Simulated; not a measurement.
# BiO (R3m): further runs

One crystal, BiO, is run at these levels: PBEsol; tasks: band structure.

All numbers are computed with an electronic-structure code; they aren't measurements. Logs are shortened: lines on timing, memory, paths and dates and some standing lists are left out, and cuts for length are marked.

## Step 1: Starting point

The structure is trigonal, space group R3m (No. 160). Conventional cell: a = 4.000 Å, b = 4.000 Å, c = 9.367 Å, α = 90.00°, β = 90.00°, γ = 120.00°. Bi (site symmetry 3m) has 4 O at 2.41 to 2.44 Å as nearest neighbours. Around O (site symmetry 3m) lie 4 Bi at 2.41 to 2.44 Å.

The cell comes from a database or a generator and needn't be the stable form of this composition.

## Step 2: Band structure, PBEsol (strain_z_fixed_volume = 0)

The input, input.yaml:

```yaml
crystal:
  lattice:
    - [1.9998985427, 1.154641962, 3.1223286876]
    - [-1.9998985427, 1.154641962, 3.1223286876]
    - [0.0, -2.309283924, 3.1223286876]
  atoms:
    - { symbol: Bi, position: [0.007272, 0.007272, 0.007272] }
    - { symbol: O, position: [0.267728, 0.267728, 0.267728] }
kpoints:
  mp_grid: { grid: [8, 8, 8] }
  band_path:
    path:
      - [0.0, 0.0, 0.0]
      - [0.5, 0.0, 0.0]
      - [0.5, 0.2578354534, -0.2578354534]
    npoints: 8
scf:
  occupations: { method: fermi_dirac, width: 0.05 }
hamiltonian:
  xc: pbesol
  pseudopotentials: { kind: all_electron, lapw: { basis_error: 0.001 } }
output:
  forces: true
  stress: true
  eigenvalues: true
```

Potentials or basis: all-electron LAPW, scalar-relativistic.

The run is started by

```console
$ dft run input.yaml --threads 1 --pin off --max-ram 3072MiB --backend cpu --events-out ev --progress --plain --runs-dir out
```

Log:

```text
Warning: RAYON_NUM_THREADS=1 ignored (pool sized by the plan → 1); use --threads N
LAPW: plane waves up to 8.801 Å⁻¹, error target 1.0e-3 eV per atom; small_component_spin mean_spin; O in spheres of 1.064 Å, 6 of its electrons in bands, Dirac shells []; Bi in spheres of 1.344 Å, 47 of its electrons in bands, Dirac shells [] (how accurate: hamiltonian.pseudopotentials.lapw.basis_error, Limitations)
Engine: dft, x86_64-unknown-linux-gnu
Pseudopotentials: kind: all_electron
Pseudopotential: Bi, LAPW, valence charge 47, lapw/all_electron/scalar/gaussian/Bi, Koelling and Harmon's equation, gaussian nucleus
Pseudopotential: O, LAPW, valence charge 6, lapw/all_electron/scalar/gaussian/O, Koelling and Harmon's equation, gaussian nucleus
Functional definition: PBEsol
  exchange = pbesol_x
  correlation = pbesol_c
Crystal: 2 atoms, lattice volume = 43.260 Å³
Basis set: ecut = 295.1228080624399 eV, 513 PW (Γ), exchange–correlation at level 2
Bands: 32, of which v1, the nominal top of the filled ones, is band 27 counted from 1 (26 counted from 0)
Symmetry: 6 space group operations
Space group: R3m (ITA 160), of the structure as read, at distance tolerance 3.5e-5 Å
k-points: 65 of 512 (time reversal used)
Non-local potential: Bi, projectors of the file, none
Non-local potential: O, projectors of the file, none
Initial density: superposition of atomic densities (chi_scale 0.1, normalization cell, long waves kept (reshape's long-wave potential 0.00 eV rms))
Initial wavefunctions: plane waves of lowest kinetic energy (no species holds an atomic orbital)
Functional: x = pbesol(κ = 0.804, μ = 0.12345679012345678), c = pbesol(β = 0.046)
iter 1 solved again at ethr=8.04e-3 eV; its pass at ethr=1.00e-1 eV (dr2=4.26e0 eV) is discarded
SCF iter   1: F=—  HF=-587593.743399 eV  |F-HF|=—  |Δ(HF+E_count)|=         —  Δρ=7.70e-2  dr2=4.26e0  ethr=8.04e-3  ⟨swp⟩=2.0  Hψ=11823  notcnv=0
preconditioner: auto → LDOS  [metal: Δε(μ)=0.016 eV  Ē_g=21.494 eV  σ=0.050 eV  W_gap=0.08  n_scr=14 (ndim 8)  ℏωp=25.9 eV  f_vac=0.213  D(μ)=2.28/eV (n_scr^D=14)  β→1.0]
SCF iter   2: F=—  HF=-587591.973711 eV  |F-HF|=—  |Δ(HF+E_count)|=    1.77e0  Δρ=3.57e-2  dr2=1.03e0  ethr=8.04e-3  ⟨swp⟩=2.1  Hψ=5751  notcnv=0
iter 3 solved again at ethr=4.73e-5 eV; its pass at ethr=1.94e-3 eV (dr2=2.51e-2 eV) is discarded
SCF iter   3: F=—  HF=-587591.761802 eV  |F-HF|=—  |Δ(HF+E_count)|=   2.12e-1  Δρ=6.84e-3  dr2=2.50e-2  ethr=4.73e-5  ⟨swp⟩=2.0  Hψ=10599  notcnv=0
SCF iter   4: F=—  HF=-587591.771718 eV  |F-HF|=—  |Δ(HF+E_count)|=         —  Δρ=3.04e-3  dr2=6.03e-3  ethr=4.72e-5  ⟨swp⟩=3.0  Hψ=6622  notcnv=0
the basis was enlarged: its passes take 165.4 KiB over the memory plan, 1 of 1 planned eigensolver slots
SCF iter   5: F=—  HF=-587591.766408 eV  |F-HF|=—  |Δ(HF+E_count)|=   5.31e-3  Δρ=1.30e-3  dr2=1.02e-3  ethr=1.14e-5  ⟨swp⟩=2.0  Hψ=6010  notcnv=0
SCF iter   6: F=—  HF=-587591.766085 eV  |F-HF|=—  |Δ(HF+E_count)|=   3.23e-4  Δρ=6.37e-4  dr2=3.14e-4  ethr=1.92e-6  ⟨swp⟩=2.9  Hψ=6087  notcnv=0
SCF iter   7: F=—  HF=-587591.766151 eV  |F-HF|=—  |Δ(HF+E_count)|=   6.59e-5  Δρ=2.05e-4  dr2=3.49e-5  ethr=5.93e-7  ⟨swp⟩=2.7  Hψ=6029  notcnv=0
SCF iter   8: F=—  HF=-587591.766151 eV  |F-HF|=—  |Δ(HF+E_count)|=   3.89e-8  Δρ=3.69e-5  dr2=8.49e-7  ethr=6.59e-8  ⟨swp⟩=2.8  Hψ=6049  notcnv=0
SCF iter   9: F=—  HF=-587591.766151 eV  |F-HF|=—  |Δ(HF+E_count)|=   4.19e-9  Δρ=1.58e-5  dr2=1.39e-7  ethr=1.60e-9  ⟨swp⟩=3.0  Hψ=6125  notcnv=0
SCF iter  10: F=-587591.766151 eV  HF=-587591.766151 eV  |F-HF|=6.87e-9  |Δ(HF+E_count)|=   6.76e-8  Δρ=3.23e-6  dr2=3.33e-9  ethr=2.63e-10  ⟨swp⟩=3.0  Hψ=6219  notcnv=0
SCF 1 converged in 10 iterations: F = -587591.766151 eV  dr2 = 3.33e-9
NSCF: frozen V_eff on 17 k-points
SCF converged after 10 iterations
Free energy (F): -587591.766151 eV
Harris-Foulkes:  -587591.766151 eV  (|F-HF|=6.87e-9)
Internal energy: -587591.755250 eV  (E = F + TS)
E sigma→0 (E₀):  -587591.760701 eV
Entropy (-TS):   -0.010901 eV (-5.451 meV/atom)
Fermi energy:    12.796477 eV
--- Per-component energies (eV) ---
  E_band       = -6860.725907
  E_kinetic    = 679822.724183
  E_xc         = -10873.363501
  E_electrostatic = -1256541.115932  (all electrons and nuclei)
  E_smearing   = -0.010901  (= −TS)
  E_closure    = 0.000000  (closes the sum)
  E_atoms      = -587581.201183  (free atoms, spherical and without spin; not in F)
  Σ components = -587591.766151   (vs F -587591.766151, Δ=0.00e0)
  Basis errors (estimates in eV, not in F): energy 4.3e-4 per atom: plane waves 4.0e-4 (2.3e-4 summed), levels above the bands 4.3e-84, relativity 4.8e-8, radial functions 2.8e-5, core shells 1.6e-6; eigenvalues (radial functions only) 4.7e-6; not estimated: angular momenta, meshes, grids; target (lapw.basis_error) 1.0e-3; muffin-tin radii O 1.064 Å, Bi 1.344 Å
--- Forces (eV/Å), atoms counted from 1 ---
  atom   1  Bi     0.00000000    -0.00000000     0.03471832
  atom   2  O      0.00000000     0.00000000    -0.03473247
  max |Σ_I F_I| component: 1.42e-5 eV/Å
--- Stress (GPa, compression-positive) ---
       -2.946021      -0.000000      -0.000000
       -0.000000      -2.946021      -0.000000
       -0.000000       0.000000      -2.801197
  P = ⅓ Tr σ = -2.8977 GPa (-28.977 kbar)
--- Band table (eV; the first three rows and the last of 65) ---
  k-point 0: bands = ["-413.1120", "-413.1120", "-413.1068", "-413.1068", "-413.1027", "-141.3710", "-136.5291", "-136.5288", "-136.5262", "-136.5262", "-136.5219", "-136.5219", "-136.5198", "-79.5817", "-79.5817", "-79.5740", "-11.0006", "-11.0006", "-10.9831", "-10.9579", "-10.9579", "-6.7871", "2.4648", "8.4196", "8.4196", "8.6794", "14.8611", "14.8611", "15.1693", "18.0616", "22.6607", "22.6607"]
  k-point 1: bands = ["-413.1120", "-413.1120", "-413.1068", "-413.1068", "-413.1027", "-141.3710", "-136.5291", "-136.5288", "-136.5262", "-136.5262", "-136.5219", "-136.5219", "-136.5198", "-79.5817", "-79.5817", "-79.5740", "-11.0095", "-10.9967", "-10.9798", "-10.9578", "-10.9568", "-6.6948", "2.3072", "8.3340", "8.4402", "8.6015", "14.0330", "15.0003", "15.1923", "19.1886", "22.0660", "22.1760"]
  k-point 2: bands = ["-413.1120", "-413.1120", "-413.1068", "-413.1068", "-413.1027", "-141.3710", "-136.5291", "-136.5288", "-136.5262", "-136.5262", "-136.5219", "-136.5219", "-136.5198", "-79.5818", "-79.5817", "-79.5741", "-11.0325", "-10.9904", "-10.9763", "-10.9544", "-10.9480", "-6.4577", "1.9103", "8.1409", "8.3794", "8.4335", "13.1738", "15.2601", "15.2931", "19.7492", "21.6879", "22.3424"]
  k-point 64: bands = ["-413.1120", "-413.1120", "-413.1068", "-413.1068", "-413.1027", "-141.3710", "-136.5291", "-136.5288", "-136.5262", "-136.5262", "-136.5219", "-136.5219", "-136.5198", "-79.5817", "-79.5817", "-79.5743", "-11.0695", "-10.9893", "-10.9893", "-10.9293", "-10.9293", "-6.0372", "1.6933", "7.6230", "7.8862", "7.8862", "13.1988", "15.0590", "15.0590", "19.0435", "22.3842", "22.3842"]
```

Run time: 74 s. Hardware: 1 thread of Intel Xeon at 2.50GHz (Skylake/Cascade Lake), shared host; peak memory 0.41 GiB.

Results:

```yaml
Free_energy: -587591.7662 eV
Pressure: -2.9 GPa
Largest_force: 0.035 eV/Å
Band_gap_on_the_k_mesh: none (metal or under the smearing width)
Band_gap_along_the_path: 2.42 eV, direct
```

Forces on the atoms (eV/Å):
```
Bi   0.000  0.000  0.035
O    0.000  0.000 -0.035
```

Levels at the corners of the path, in eV from the Fermi level:
```tsv
point	band 24	band 25	band 26	band 27	band 28	band 29
Γ	-4.38	-4.38	-4.12	2.06	2.06	2.37
L	-4.90	-4.69	-4.60	0.19	2.47	2.79
B1	-6.05	-5.92	-2.39	0.07	0.55	2.88
```

Caveat: spin-orbit coupling is left out, which moves the levels of the heavy elements; an odd number of electrons without spin polarisation forces a metal; a magnetic or distorted state may lie lower.

## Step 3: Band structure, PBEsol, 21.63 Å³/atom (strain_z_fixed_volume = -0.04)

input.yaml, as its differences from that of step 2:

```diff
@@ -2,5 +2,5 @@
   lattice:
-    - [1.9998985427, 1.154641962, 3.1223286876]
-    - [-1.9998985427, 1.154641962, 3.1223286876]
-    - [0.0, -2.309283924, 3.1223286876]
+    - [2.0411379029, 1.1784515177, 2.9974355401]
+    - [-2.0411379029, 1.1784515177, 2.9974355401]
+    - [0.0, -2.3569030354, 2.9974355401]
   atoms:
@@ -14,3 +14,3 @@
       - [0.5, 0.0, 0.0]
-      - [0.5, 0.2578354534, -0.2578354534]
+      - [0.5, 0.2697129842, -0.2697129842]
     npoints: 8
```

Potentials or basis: all-electron LAPW, scalar-relativistic.

The run is started by

```console
$ dft run input.yaml --threads 1 --pin off --max-ram 3072MiB --backend cpu --events-out ev --progress --plain --runs-dir out
```

Wall time 75 s (1 thread of Intel Xeon at 2.50GHz (Skylake/Cascade Lake), shared host); peak memory 0.42 GiB.

The run converged. Its results:

| Item | Value |
| --- | --- |
| Free energy | -587591.7544 eV |
| Pressure | -3.0 GPa |
| Largest force | 0.092 eV/Å |
| Band gap on the k mesh | none (metal or under the smearing width) |
| Band gap along the path | 2.42 eV, indirect (least direct gap 2.48 eV) |

Caveat: spin-orbit coupling is left out, which moves the levels of the heavy elements; an odd number of electrons without spin polarisation forces a metal; a magnetic or distorted state may lie lower.

## Step 4: Band structure, PBEsol, 21.63 Å³/atom (strain_z_fixed_volume = -0.02)

input.yaml, as its differences from that of step 3:

```diff
@@ -2,5 +2,5 @@
   lattice:
-    - [2.0411379029, 1.1784515177, 2.9974355401]
-    - [-2.0411379029, 1.1784515177, 2.9974355401]
-    - [0.0, -2.3569030354, 2.9974355401]
+    - [2.0202026018, 1.166364516, 3.0598821138]
+    - [-2.0202026018, 1.166364516, 3.0598821138]
+    - [0.0, -2.3327290319, 3.0598821138]
   atoms:
@@ -14,3 +14,3 @@
       - [0.5, 0.0, 0.0]
-      - [0.5, 0.2697129842, -0.2697129842]
+      - [0.5, 0.2635319043, -0.2635319043]
     npoints: 8
```

The run is started by

```console
$ dft run input.yaml --threads 1 --pin off --max-ram 3072MiB --backend cpu --events-out ev --progress --plain --runs-dir out
```

Wall time 68 s (1 thread of Intel Xeon at 2.50GHz (Skylake/Cascade Lake), shared host); peak memory 0.42 GiB.

It converged, with:

```
Free energy             : -587591.7629 eV
Pressure                : -3.0 GPa
Largest force           : 0.017 eV/Å
Band gap on the k mesh  : none (metal or under the smearing width)
Band gap along the path : 2.43 eV, indirect (least direct gap 2.45 eV)
```

Caveat: spin-orbit coupling is left out, which moves the levels of the heavy elements; an odd number of electrons without spin polarisation forces a metal; a magnetic or distorted state may lie lower.

## Step 5: Band structure, PBEsol

input.yaml, as its differences from that of step 4:

```diff
@@ -2,5 +2,5 @@
   lattice:
-    - [2.0202026018, 1.166364516, 3.0598821138]
-    - [-2.0202026018, 1.166364516, 3.0598821138]
-    - [0.0, -2.3327290319, 3.0598821138]
+    - [1.9998985427, 1.154641962, 3.1223286876]
+    - [-1.9998985427, 1.154641962, 3.1223286876]
+    - [0.0, -2.309283924, 3.1223286876]
   atoms:
@@ -14,4 +14,4 @@
       - [0.5, 0.0, 0.0]
-      - [0.5, 0.2635319043, -0.2635319043]
-    npoints: 8
+      - [0.5, 0.2578354534, -0.2578354534]
+    npoints: 6
 scf:
```

Potentials or basis: all-electron LAPW, scalar-relativistic.

The run is started by

```console
$ dft run input.yaml --threads 1 --pin off --max-ram 3072MiB --backend cpu --events-out ev --progress --plain --runs-dir out
```

Log:

```text
Warning: RAYON_NUM_THREADS=1 ignored (pool sized by the plan → 1); use --threads N
LAPW: plane waves up to 8.801 Å⁻¹, error target 1.0e-3 eV per atom; small_component_spin mean_spin; O in spheres of 1.064 Å, 6 of its electrons in bands, Dirac shells []; Bi in spheres of 1.344 Å, 47 of its electrons in bands, Dirac shells [] (how accurate: hamiltonian.pseudopotentials.lapw.basis_error, Limitations)
[... 7 set-up lines as earlier in the session ...]
Crystal: 2 atoms, lattice volume = 43.260 Å³
Basis set: ecut = 295.1228080624399 eV, 513 PW (Γ), exchange–correlation at level 2
Bands: 32, of which v1, the nominal top of the filled ones, is band 27 counted from 1 (26 counted from 0)
[... 1 set-up line as earlier in the session ...]
[... 32 lines left out ...]
  E_kinetic    = 679822.724183
  E_xc         = -10873.363501
  E_electrostatic = -1256541.115932  (all electrons and nuclei)
  E_smearing   = -0.010901  (= −TS)
  E_closure    = 0.000000  (closes the sum)
  E_atoms      = -587581.201183  (free atoms, spherical and without spin; not in F)
  Σ components = -587591.766151   (vs F -587591.766151, Δ=0.00e0)
  Basis errors (estimates in eV, not in F): energy 4.3e-4 per atom: plane waves 4.0e-4 (2.3e-4 summed), levels above the bands 4.3e-84, relativity 4.8e-8, radial functions 2.8e-5, core shells 1.6e-6; eigenvalues (radial functions only) 4.7e-6; not estimated: angular momenta, meshes, grids; target (lapw.basis_error) 1.0e-3; muffin-tin radii O 1.064 Å, Bi 1.344 Å
--- Forces (eV/Å), atoms counted from 1 ---
  atom   1  Bi     0.00000000    -0.00000000     0.03471832
  atom   2  O      0.00000000     0.00000000    -0.03473247
  max |Σ_I F_I| component: 1.42e-5 eV/Å
--- Stress (GPa, compression-positive) ---
       -2.946021      -0.000000      -0.000000
       -0.000000      -2.946021      -0.000000
       -0.000000       0.000000      -2.801197
  P = ⅓ Tr σ = -2.8977 GPa (-28.977 kbar)
--- Band table (eV; the first three rows and the last of 65) ---
  k-point 0: bands = ["-413.1120", "-413.1120", "-413.1068", "-413.1068", "-413.1027", "-141.3710", "-136.5291", "-136.5288", "-136.5262", "-136.5262", "-136.5219", "-136.5219", "-136.5198", "-79.5817", "-79.5817", "-79.5740", "-11.0006", "-11.0006", "-10.9831", "-10.9579", "-10.9579", "-6.7871", "2.4648", "8.4196", "8.4196", "8.6794", "14.8611", "14.8611", "15.1693", "18.0616", "22.6607", "22.6607"]
  k-point 1: bands = ["-413.1120", "-413.1120", "-413.1068", "-413.1068", "-413.1027", "-141.3710", "-136.5291", "-136.5288", "-136.5262", "-136.5262", "-136.5219", "-136.5219", "-136.5198", "-79.5817", "-79.5817", "-79.5740", "-11.0095", "-10.9967", "-10.9798", "-10.9578", "-10.9568", "-6.6948", "2.3072", "8.3340", "8.4402", "8.6015", "14.0330", "15.0003", "15.1923", "19.1886", "22.0660", "22.1760"]
  k-point 2: bands = ["-413.1120", "-413.1120", "-413.1068", "-413.1068", "-413.1027", "-141.3710", "-136.5291", "-136.5288", "-136.5262", "-136.5262", "-136.5219", "-136.5219", "-136.5198", "-79.5818", "-79.5817", "-79.5741", "-11.0325", "-10.9904", "-10.9763", "-10.9544", "-10.9480", "-6.4577", "1.9103", "8.1409", "8.3794", "8.4335", "13.1738", "15.2601", "15.2931", "19.7492", "21.6879", "22.3424"]
  k-point 64: bands = ["-413.1120", "-413.1120", "-413.1068", "-413.1068", "-413.1027", "-141.3710", "-136.5291", "-136.5288", "-136.5262", "-136.5262", "-136.5219", "-136.5219", "-136.5198", "-79.5817", "-79.5817", "-79.5743", "-11.0695", "-10.9893", "-10.9893", "-10.9293", "-10.9293", "-6.0372", "1.6933", "7.6230", "7.8862", "7.8862", "13.1988", "15.0590", "15.0590", "19.0435", "22.3842", "22.3842"]
```

bands.tsv:

```text
# k_distance	band_0	band_1	band_2	band_3	band_4	band_5	band_6	band_7	band_8	band_9	band_10	band_11	band_12	band_13	band_14	band_15	band_16	band_17	band_18	band_19	band_20	band_21	band_22	band_23	band_24	band_25	band_26	band_27	band_28	band_29	band_30	band_31
[... 19 lines left out ...]
1.642019	-425.908463	-425.908463	-425.903269	-425.903269	-425.899139	-154.167455	-149.325590	-149.325287	-149.322651	-149.322650	-149.318391	-149.318391	-149.316323	-92.378262	-92.378256	-92.370636	-23.881447	-23.770118	-23.763046	-23.744686	-23.723766	-18.642227	-11.532660	-6.235685	-5.632489	-2.363993	0.075922	0.613588	2.867371	6.137818	9.900136	10.478936
1.777028	-425.908463	-425.908463	-425.903269	-425.903269	-425.899139	-154.167455	-149.325590	-149.325287	-149.322651	-149.322651	-149.318391	-149.318391	-149.316323	-92.378265	-92.378248	-92.370658	-23.883354	-23.769760	-23.762400	-23.743900	-23.723988	-18.625649	-11.496480	-6.053750	-5.921501	-2.388933	0.074571	0.549046	2.878491	6.131362	9.830916	10.630230
```

It took 76 s on 1 thread of Intel Xeon at 2.50GHz (Skylake/Cascade Lake), shared host; peak memory 0.41 GiB.

What came out:

* Free energy: -587591.7662 eV
* Pressure: -2.9 GPa
* Largest force: 0.035 eV/Å
* Band gap on the k mesh: none (metal or under the smearing width)
* Band gap along the path: 2.44 eV, direct

Forces on the atoms (eV/Å):
```
Bi   0.000  0.000  0.035
O    0.000  0.000 -0.035
```

Levels at the corners of the path, in eV from the Fermi level:
| point | band 22 | band 23 | band 24 | band 25 | band 26 | band 27 | band 28 | band 29 | band 30 | band 31 |
| --- | --- | --- | --- | --- | --- | --- | --- | --- | --- | --- |
| Γ | -19.58 | -10.33 | -4.38 | -4.38 | -4.12 | 2.06 | 2.06 | 2.37 | 5.27 | 9.86 |
| L | -18.88 | -11.50 | -4.90 | -4.69 | -4.60 | 0.19 | 2.47 | 2.79 | 6.55 | 8.95 |
| B1 | -18.63 | -11.50 | -6.05 | -5.92 | -2.39 | 0.07 | 0.55 | 2.88 | 6.13 | 9.83 |

Caveat: spin-orbit coupling is left out, which moves the levels of the heavy elements; an odd number of electrons without spin polarisation forces a metal; a magnetic or distorted state may lie lower.

## Step 6: Band structure, PBEsol

input.yaml, as its differences from that of step 5:

```diff
@@ -20,3 +20,6 @@
   xc: pbesol
-  pseudopotentials: { kind: all_electron, lapw: { basis_error: 0.001 } }
+  pseudopotentials:
+    kind: all_electron
+    lapw: { basis_error: 0.001 }
+    relativity: none
 output:
```

Potentials or basis: all-electron LAPW, non-relativistic.

The run is started by

```console
$ dft run input.yaml --threads 1 --pin off --max-ram 3072MiB --backend cpu --events-out ev --progress --plain --runs-dir out
```

Wall time 73 s (1 thread of Intel Xeon at 2.50GHz (Skylake/Cascade Lake), shared host); peak memory 0.41 GiB.

Results (log left out):

| Property | Result |
| --- | --- |
| Free energy | -548845.8455 eV |
| Pressure | -1.5 GPa |
| Largest force | 0.060 eV/Å |
| Band gap along the path | none (metal or under the smearing width) |

Forces on the atoms (eV/Å):
```
Bi   0.000  0.000 -0.060
O    0.000  0.000  0.060
```

Stress tensor (GPa, compression positive):
```
-1.25  0.00  0.00
 0.00 -1.25  0.00
 0.00  0.00 -2.09
```

Levels at the corners of the path, in eV from the Fermi level:
```tsv
point	band 24	band 25	band 26	band 27	band 28	band 29
Γ	-4.70	-4.70	-4.44	2.14	2.14	2.54
L	-5.18	-4.91	-3.79	0.07	2.51	2.78
B1	-6.30	-6.19	-1.31	-0.21	0.51	2.70
```

Caveat: relativity is left out, which matters for the heavier elements; spin-orbit coupling is left out, which moves the levels of the heavy elements; an odd number of electrons without spin polarisation forces a metal; a magnetic or distorted state may lie lower.

## Step 7: The runs side by side

| potentials or basis | cell | gap on the mesh (eV) | pressure (GPa) | largest force (eV/Å) |
| --- | --- | --- | --- | --- |
| all-electron LAPW, scalar-relativistic | strain_z_fixed_volume = 0 | none | -2.9 | 0.03 |
| all-electron LAPW, scalar-relativistic | as given | none | -2.9 | 0.03 |
| all-electron LAPW, non-relativistic | as given | - | -1.5 | 0.06 |

Alike in all rows: task band structure; level PBEsol; no spin polarisation; k mesh 8 × 8 × 8; cutoff (eV) 295; smearing fermi-dirac 0.05 eV; basis error allowed 0.001 eV/atom.

Caveats: spin-orbit coupling is left out, which moves the levels of the heavy elements; an odd number of electrons without spin polarisation forces a metal; a magnetic or distorted state may lie lower; relativity is left out, which matters for the heavier elements (some runs).

Compare energies only between runs with the same functional and basis.
